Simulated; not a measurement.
RbAu:

```
Au Rb
1.0
     4.09800    0.00000    0.00000
     0.00000    4.09800    0.00000
     0.00000    0.00000    4.09800
Au Rb
1 1
Direct
  0.00000 0.00000 0.00000
  0.50000 0.50000 0.50000
```

Base run:

- Program: an electronic-structure code
- Functional: PBEsol
- Potentials or basis: all-electron LAPW, scalar-relativistic
- Cutoff: 131 eV
- Density cutoff: 524 eV
- Basis error allowed: 0.001 eV/atom
- k mesh: 7 × 7 × 7
- Occupations: fermi-dirac, width 0.05 eV
- Spin: no spin polarisation

Its results: pressure -0.8 GPa.

Question: The run is repeated on the same cell with these changes: functional from PBEsol to LDA. What comes out?

Answer: Pressure -2.3 GPa.

LDA binds more tightly than PBEsol, so the same cell stands under less pressure.

Not every run made on this cell is shown here.

Wall times with 2 atoms in the input: PBEsol single point, 6.2 s on one thread of Arm Neoverse V2; LDA band structure, 17 s on one thread of Intel Xeon at 2.7 GHz. This isn't a like-for-like benchmark. The hosts were shared, and the program was a development build.
